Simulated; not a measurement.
# CrCuO2: a series of runs

Runs on CrCuO2, each read by itself: gap and moments.

Method: DFT PBE+U, scalar-relativistic, plane waves, PAW.

**1. The structure to begin with**

It takes space group R-3m (No. 166, trigonal). The conventional cell has a = 3.037 Å, b = 3.037 Å, c = 17.248 Å, α = 90.00°, β = 90.00°, γ = 120.00°. Cr (site symmetry -3m) is surrounded by 6 O at 2.02 Å. Cu (site symmetry -3m) is surrounded by 2 O at 1.88 Å. Around O (site symmetry 3m) lie 1 Cu at 1.88 Å and 3 Cr at 2.02 Å.

Structure file:

```cif
data_structure
_symmetry_space_group_name_H-M 'R-3m:H'
_symmetry_Int_Tables_number 166
_cell_length_a 3.0372
_cell_length_b 3.0372
_cell_length_c 17.2484
_cell_angle_alpha 90.000
_cell_angle_beta 90.000
_cell_angle_gamma 120.000
_cell_volume 137.80
loop_
_atom_site_label
_atom_site_type_symbol
_atom_site_symmetry_multiplicity
_atom_site_Wyckoff_symbol
_atom_site_fract_x
_atom_site_fract_y
_atom_site_fract_z
_atom_site_occupancy
Cr1 Cr 3 b 0.33333 0.66667 0.16667 1
Cu1 Cu 3 a 0.00000 0.00000 0.00000 1
O1 O 6 c 0.00000 0.00000 0.10880 1
```

**2. Coarse mesh, to find the state of the open shells**

input.yaml

```yaml
crystal:
  lattice:
    - [-4.5558493998, -2.6303208774, 0.0]
    - [1.5186164666, -2.6303208774, 0.0]
    - [1.5186164666, 0.8767736258, 5.7494745724]
  atoms:
    - { symbol: Cr, position: [0.5, 0.0, 1.5], spin: 4.0 }
    - { symbol: Cu, position: [0.0, 0.0, 0.0], spin: 1.0 }
    - { symbol: O, position: [0.1087997125, 0.0, 0.3263991375] }
    - { symbol: O, position: [0.8912002875, 0.0, 2.6736008625] }
    - { symbol: Cr, position: [1.0, 0.5, 1.5], spin: -4.0 }
    - { symbol: Cu, position: [0.5, 0.5, 0.0], spin: -1.0 }
    - { symbol: O, position: [0.6087997125, 0.5, 0.3263991375] }
    - { symbol: O, position: [1.3912002875, 0.5, 2.6736008625] }
basis:
  ecutwfc: 420
  ecutrho_ratio: 4
kpoints:
  mp_grid: { grid: [3, 5, 3] }
hamiltonian:
  xc: pbe
  hubbard:
    sites:
      - { species: Cr, l: d, u_eff: 3.7 }
      - { species: Cu, l: d, u_eff: 4.0 }
scf:
  occupations: { method: gaussian, width: 0.05 }
output:
  forces: true
  stress: true
  eigenvalues: true
  populations: true
  hubbard: { sites: [{ species: Cr, l: d }, { species: Cu, l: d }] }
magnetization:
  spin_polarized: true
```

Command:

```
$ dft run input.yaml --threads 4 --pin off --max-ram 10240MiB --backend cpu --events-out ev --progress --plain --runs-dir out
```

Output, shortened:

```text
Warning: RAYON_NUM_THREADS=4 ignored (pool sized by the plan → 4); use --threads N
Cr: projections on atomic orbitals take those of the free atom [Ne] 3s2 3p6 3d5 4s1, of charge +0.00 (hamiltonian.pseudopotentials.projection_atoms); the dataset's partial waves leave at most 7.0e-7 of an orbital's norm unspanned inside its sphere
Cu: projections on atomic orbitals take those of the free atom [Ne] 3s2 3p6 3d10 4s1, of charge +0.00 (hamiltonian.pseudopotentials.projection_atoms); the dataset's partial waves leave at most 2.0e-6 of an orbital's norm unspanned inside its sphere
O: projections on atomic orbitals take those of the free atom [He] 2s2 2p4, of charge +0.00 (hamiltonian.pseudopotentials.projection_atoms); the dataset's partial waves leave at most 1.9e-8 of an orbital's norm unspanned inside its sphere
[...]
Pseudopotentials: kind: paw
Pseudopotential: Cr, paw, valence charge 14, recommended cutoff 420 eV (normal), Cr.paw
Pseudopotential: Cu, paw, valence charge 19, recommended cutoff 420 eV (normal), Cu.paw
Pseudopotential: O, paw, valence charge 6, recommended cutoff 420 eV (normal), O.paw
Functional definition: PBE
[...]
Crystal: 8 atoms, lattice volume = 91.864 Å³
Basis set: ecut = 420 eV, 1795 PW (Γ), exchange–correlation on 72×48×90 points (8 copies of the dense FFT grid, shifted against one another)
Bands: 60, of which v1, the nominal top of the filled ones, is band 45 counted from 1 (44 counted from 0)
Symmetry: 4 space group operations
Space group: P2/m (ITA 10), of the structure as read, at distance tolerance 4.5e-5 Å
[...]
WARN: an SCF from ferrimagnetic starting moments (-4.00, 1.00, 0.00, 0.00, -4.00, -1.00, 0.00, 0.00 Bohr magnetons, atom by atom) was not made, by what the run has read of turns of its moments that order reads lower: the deck asks for what bars it, or types moments that do [...]
     3      O      6.8325     0.0148
     4     Cr     12.6901    -2.9588
     5     Cu     18.4599     0.0035
     6      O      6.8325    -0.0148
     7      O      6.8325    -0.0148
  spilling = 0.004111 (of n_electrons = 90.000000)
--- Occupation matrices: 4 shells (run DFT+U table (all-electron-ortho-atomic); ε = 4.16e-3) ---
  Cr0 d_3D: site group D3d (-3m); on the run's cell C2h (2/m)
  Cr0 d_3D up     Tr n = 3.6199  λ = 0.324 0.337 0.985 0.986 0.988  [yz 0.45 Eg(1.00)/Bg(1.00) | xz 0.46 Eg(1.00)/Ag(1.00) | 3× z2 0.33 Eg(0.67)/Ag(0.67)]
  Cr0 d_3D dn     Tr n = 0.6759  λ = 0.065 0.074 0.076 0.227 0.234  [z2 0.99 A1g(0.99)/Ag(1.00) | 2× x2-y2 0.30 Eg(0.99)/Ag(0.50) | xz 0.44 Eg(1.00)/Ag(1.00) | yz 0.45 Eg(1.00)/Bg(1.00)]
  Cu1 d_3D: site group D3d (-3m); on the run's cell C2h (2/m)
  Cu1 d_3D up     Tr n = 4.8744  λ = 0.892 0.994 0.996 0.996 0.996  [z2 1.00 A1g(1.00)/Ag(1.00) | 4× x2-y2 0.25 Eg(1.00)/Ag(0.50)]
  Cu1 d_3D dn     Tr n = 4.8666  λ = 0.886 0.993 0.995 0.996 0.996  [z2 1.00 A1g(1.00)/Ag(1.00) | 4× x2-y2 0.25 Eg(1.00)/Ag(0.50)]
  Cr4 d_3D: site group D3d (-3m); on the run's cell C2h (2/m)
  Cr4 d_3D up     Tr n = 0.6759  λ = 0.065 0.074 0.076 0.227 0.234  [z2 0.99 A1g(0.99)/Ag(1.00) | 2× x2-y2 0.30 Eg(0.99)/Ag(0.50) | xz 0.44 Eg(1.00)/Ag(1.00) | yz 0.45 Eg(1.00)/Bg(1.00)]
  Cr4 d_3D dn     Tr n = 3.6199  λ = 0.324 0.337 0.985 0.986 0.988  [yz 0.45 Eg(1.00)/Bg(1.00) | xz 0.46 Eg(1.00)/Ag(1.00) | 3× z2 0.33 Eg(0.67)/Ag(0.67)]
  Cu5 d_3D: site group D3d (-3m); on the run's cell C2h (2/m)
  Cu5 d_3D up     Tr n = 4.8666  λ = 0.886 0.993 0.995 0.996 0.996  [z2 1.00 A1g(1.00)/Ag(1.00) | 4× x2-y2 0.25 Eg(1.00)/Ag(0.50)]
  Cu5 d_3D dn     Tr n = 4.8744  λ = 0.892 0.994 0.996 0.996 0.996  [z2 1.00 A1g(1.00)/Ag(1.00) | 4× x2-y2 0.25 Eg(1.00)/Ag(0.50)]
  Tr n, λ and their labels are of the run-group-symmetrised matrices; stabiliser: 8 of 16 elements of G0×{1,Θ} (closed), max defect 6.0e-15 at τ = 8.8e-4
```

Caution: the run may have ended on a state that is not the lowest.

Run time: 5.4 s. Hardware: 4 threads of Intel Xeon at 2.70GHz, shared host; peak memory 0.64 GiB.

**3. Coarse mesh, to find the state of the open shells**

Edit input.yaml of step 2 so:

```diff
@@ -7,3 +7,3 @@
     - { symbol: Cr, position: [0.5, 0.0, 1.5], spin: 4.0 }
-    - { symbol: Cu, position: [0.0, 0.0, 0.0], spin: 1.0 }
+    - { symbol: Cu, position: [0.0, 0.0, 0.0], spin: -1.0 }
     - { symbol: O, position: [0.1087997125, 0.0, 0.3263991375] }
@@ -11,3 +11,3 @@
     - { symbol: Cr, position: [1.0, 0.5, 1.5], spin: -4.0 }
-    - { symbol: Cu, position: [0.5, 0.5, 0.0], spin: -1.0 }
+    - { symbol: Cu, position: [0.5, 0.5, 0.0], spin: 1.0 }
     - { symbol: O, position: [0.6087997125, 0.5, 0.3263991375] }
```

Command:

```
$ dft run input.yaml --threads 4 --pin off --max-ram 10240MiB --backend cpu --events-out ev --progress --plain --runs-dir out
```

Output, shortened:

```text
Warning: RAYON_NUM_THREADS=4 ignored (pool sized by the plan → 4); use --threads N
Cr: projections on atomic orbitals take those of the free atom [Ne] 3s2 3p6 3d5 4s1, of charge +0.00 (hamiltonian.pseudopotentials.projection_atoms); the dataset's partial waves leave at most 7.0e-7 of an orbital's norm unspanned inside its sphere
Cu: projections on atomic orbitals take those of the free atom [Ne] 3s2 3p6 3d10 4s1, of charge +0.00 (hamiltonian.pseudopotentials.projection_atoms); the dataset's partial waves leave at most 2.0e-6 of an orbital's norm unspanned inside its sphere
O: projections on atomic orbitals take those of the free atom [He] 2s2 2p4, of charge +0.00 (hamiltonian.pseudopotentials.projection_atoms); the dataset's partial waves leave at most 1.9e-8 of an orbital's norm unspanned inside its sphere
[...]
[... 3 set-up lines as earlier in the session ...]
[...]
WARN: an SCF from ferrimagnetic starting moments (-4.00, -1.00, 0.00, 0.00, -4.00, 1.00, 0.00, 0.00 Bohr magnetons, atom by atom) was not made, by what the run has read of turns of its moments that order reads lower: the deck asks for what bars it, or types moments that do [...]
  Cu1 d_3D: site group D3d (-3m); on the run's cell C2h (2/m)
  Cu1 d_3D up     Tr n = 4.8744  λ = 0.892 0.994 0.996 0.996 0.996  [z2 1.00 A1g(1.00)/Ag(1.00) | 4× x2-y2 0.25 Eg(1.00)/Ag(0.50)]
  Cu1 d_3D dn     Tr n = 4.8666  λ = 0.886 0.993 0.995 0.996 0.996  [z2 1.00 A1g(1.00)/Ag(1.00) | 4× x2-y2 0.25 Eg(1.00)/Ag(0.50)]
  Cr4 d_3D: site group D3d (-3m); on the run's cell C2h (2/m)
  Cr4 d_3D up     Tr n = 0.6759  λ = 0.065 0.074 0.076 0.227 0.234  [z2 0.99 A1g(0.99)/Ag(1.00) | 2× x2-y2 0.30 Eg(0.99)/Ag(0.50) | xz 0.44 Eg(1.00)/Ag(1.00) | yz 0.45 Eg(1.00)/Bg(1.00)]
  Cr4 d_3D dn     Tr n = 3.6199  λ = 0.324 0.337 0.985 0.986 0.988  [yz 0.45 Eg(1.00)/Bg(1.00) | xz 0.46 Eg(1.00)/Ag(1.00) | 3× z2 0.33 Eg(0.67)/Ag(0.67)]
  Cu5 d_3D: site group D3d (-3m); on the run's cell C2h (2/m)
  Cu5 d_3D up     Tr n = 4.8666  λ = 0.886 0.993 0.995 0.996 0.996  [z2 1.00 A1g(1.00)/Ag(1.00) | 4× x2-y2 0.25 Eg(1.00)/Ag(0.50)]
  Cu5 d_3D dn     Tr n = 4.8744  λ = 0.892 0.994 0.996 0.996 0.996  [z2 1.00 A1g(1.00)/Ag(1.00) | 4× x2-y2 0.25 Eg(1.00)/Ag(0.50)]
  Tr n, λ and their labels are of the run-group-symmetrised matrices; stabiliser: 8 of 16 elements of G0×{1,Θ} (closed), max defect 6.0e-15 at τ = 7.1e-4
```

Caution: the run may have ended on a state that is not the lowest.

It took 4.9 s on 4 threads of Intel Xeon at 2.70GHz, shared host; peak memory 0.64 GiB.

**4. Coarse mesh, to find the state of the open shells**

input.yaml

```yaml
crystal:
  lattice:
    - [1.5186164666, 0.8767736258, 5.7494745724]
    - [-1.5186164666, 0.8767736258, 5.7494745724]
    - [0.0, -5.2606417548, 0.0]
  atoms:
    - { symbol: Cr, position: [0.75, 0.75, 0.25], spin: 4.0 }
    - { symbol: Cu, position: [0.0, 0.0, 0.0], spin: 1.0 }
    - { symbol: O, position: [0.1631995688, 0.1631995688, 0.0543998562] }
    - { symbol: O, position: [1.3368004312, 1.3368004312, 0.4456001438] }
    - { symbol: Cr, position: [1.25, 1.25, 0.75], spin: -4.0 }
    - { symbol: Cu, position: [0.5, 0.5, 0.5], spin: -1.0 }
    - { symbol: O, position: [0.6631995688, 0.6631995688, 0.5543998562] }
    - { symbol: O, position: [1.8368004312, 1.8368004312, 0.9456001437] }
basis:
  ecutwfc: 420
  ecutrho_ratio: 4
kpoints:
  mp_grid: { grid: [5, 5, 3] }
hamiltonian:
  xc: pbe
  hubbard:
    sites:
      - { species: Cr, l: d, u_eff: 3.7 }
      - { species: Cu, l: d, u_eff: 4.0 }
scf:
  occupations: { method: gaussian, width: 0.05 }
output:
  forces: true
  stress: true
  eigenvalues: true
  populations: true
  hubbard: { sites: [{ species: Cr, l: d }, { species: Cu, l: d }] }
magnetization:
  spin_polarized: true
```

Command:

```
$ dft run input.yaml --threads 4 --pin off --max-ram 10240MiB --backend cpu --events-out ev --progress --plain --runs-dir out
```

Output, shortened:

```text
Warning: RAYON_NUM_THREADS=4 ignored (pool sized by the plan → 4); use --threads N
Cr: projections on atomic orbitals take those of the free atom [Ne] 3s2 3p6 3d5 4s1, of charge +0.00 (hamiltonian.pseudopotentials.projection_atoms); the dataset's partial waves leave at most 7.0e-7 of an orbital's norm unspanned inside its sphere
Cu: projections on atomic orbitals take those of the free atom [Ne] 3s2 3p6 3d10 4s1, of charge +0.00 (hamiltonian.pseudopotentials.projection_atoms); the dataset's partial waves leave at most 2.0e-6 of an orbital's norm unspanned inside its sphere
O: projections on atomic orbitals take those of the free atom [He] 2s2 2p4, of charge +0.00 (hamiltonian.pseudopotentials.projection_atoms); the dataset's partial waves leave at most 1.9e-8 of an orbital's norm unspanned inside its sphere
[...]
[... 3 set-up lines as earlier in the session ...]
[...]
WARN: an SCF from ferrimagnetic starting moments (-4.00, 1.00, 0.00, 0.00, -4.00, -1.00, 0.00, 0.00 Bohr magnetons, atom by atom) was not made, by what the run has read of turns of its moments that order reads lower: the deck asks for what bars it, or types moments that do [...]
  Cu1 d_3D: site group D3d (-3m); on the run's cell C2h (2/m)
  Cu1 d_3D up     Tr n = 4.8705  λ = 0.889 0.994 0.995 0.996 0.996  [z2 1.00 A1g(1.00)/Ag(1.00) | 4× xz 0.25 Eg(1.00)/Ag(0.50)]
  Cu1 d_3D dn     Tr n = 4.8705  λ = 0.889 0.994 0.995 0.996 0.996  [z2 1.00 A1g(1.00)/Ag(1.00) | 4× xz 0.25 Eg(1.00)/Ag(0.50)]
  Cr4 d_3D: site group D3d (-3m); on the run's cell C2h (2/m)
  Cr4 d_3D up     Tr n = 0.6759  λ = 0.065 0.074 0.076 0.228 0.234  [z2 0.99 A1g(0.99)/Ag(1.00) | 2× xy 0.30 Eg(0.99)/Ag(0.50) | yz 0.59 Eg(1.00)/Ag(1.00) | xz 0.60 Eg(1.00)/Bg(1.00)]
  Cr4 d_3D dn     Tr n = 3.6198  λ = 0.324 0.337 0.985 0.986 0.988  [xz 0.60 Eg(1.00)/Bg(1.00) | yz 0.61 Eg(1.00)/Ag(1.00) | 3× z2 0.33 Eg(0.67)/Ag(0.67)]
  Cu5 d_3D: site group D3d (-3m); on the run's cell C2h (2/m)
  Cu5 d_3D up     Tr n = 4.8705  λ = 0.889 0.994 0.995 0.996 0.996  [z2 1.00 A1g(1.00)/Ag(1.00) | 4× xz 0.25 Eg(1.00)/Ag(0.50)]
  Cu5 d_3D dn     Tr n = 4.8705  λ = 0.889 0.994 0.995 0.996 0.996  [z2 1.00 A1g(1.00)/Ag(1.00) | 4× xz 0.25 Eg(1.00)/Ag(0.50)]
  Tr n, λ and their labels are of the run-group-symmetrised matrices; stabiliser: 8 of 16 elements of G0×{1,Θ} (closed), max defect 1.0e-5 at τ = 7.5e-4
```

Caution: the run may have ended on a state that is not the lowest.

Run time: 20 s. Hardware: 4 threads of Intel Xeon at 2.70GHz, shared host; peak memory 0.7 GiB.

**5. Results**

| step | level | volume (Å³/atom) | pressure (GPa) | gap on the mesh (eV) | largest spin moment (μB) | time |
| --- | --- | --- | --- | --- | --- | --- |
| 2 | PBE+U, scalar-relativistic | 11.483 | -0.2 | 2.41 | 2.50 | 5.4 s |
| 3 | PBE+U, scalar-relativistic | 11.483 | -0.2 | 2.41 | 2.50 | 4.9 s |
| 4 | PBE+U, scalar-relativistic | 11.483 | -0.2 | 2.32 | 2.50 | 20 s |

Each row holds for the state that its run reached, which need not be the ground state, so the rows aren't joined into a trend here.
